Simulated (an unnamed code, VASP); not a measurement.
# Two plane-wave programs on HBr

```
Br H
1.0
     0.00000    2.85711    3.07139
     2.81405    0.00000    3.07139
     2.81405    2.85711    0.00000
Br H
1 1
Cartesian
  2.8141 2.8571 3.0714
  0.0000 0.0000 0.0000
```

Change from the starting cell: volume scaled by 1.04.

Alike in both runs: task single point; functional PBE; k mesh 8 × 8 × 8; occupations fermi-dirac, width 0.05 eV; no spin polarisation.

|  | VASP | unnamed code |
| --- | --- | --- |
| version | VASP 6.6.1 | unnamed code |
| potentials or method | VASP PAW PBE potentials, release 64 (Br, H) | unnamed-code PAW |
| plane-wave cutoff (eV) | 520 | 420 |
| valence electrons in the cell | 8 | 8 |

```csv
,VASP,unnamed code,unnamed code less VASP
gap on the k mesh at the Fermi level (eV),none,none,-
pressure (GPa),-6.9,-6.9,+0.02
largest component of the traceless stress (GPa),3.08,3.08,+0.001
```

A gap of «none» marks a metal or a gap that the smearing closes. The functional is the same, so the differences come from potentials, cutoffs and numerics.

Time and hardware:

- unnamed code: 1.4 s of wall time on 2 threads of an Arm Neoverse V2, started by `dft run input.yaml --threads 2 --pin off --max-ram 5120MiB --backend cpu --events-out ev --progress --plain --runs-dir out`.

Each run was timed once on a shared host, so it is rough. A run may also have computed things that aren't shown. The unnamed code was a development build. These times show the scale of the cost.
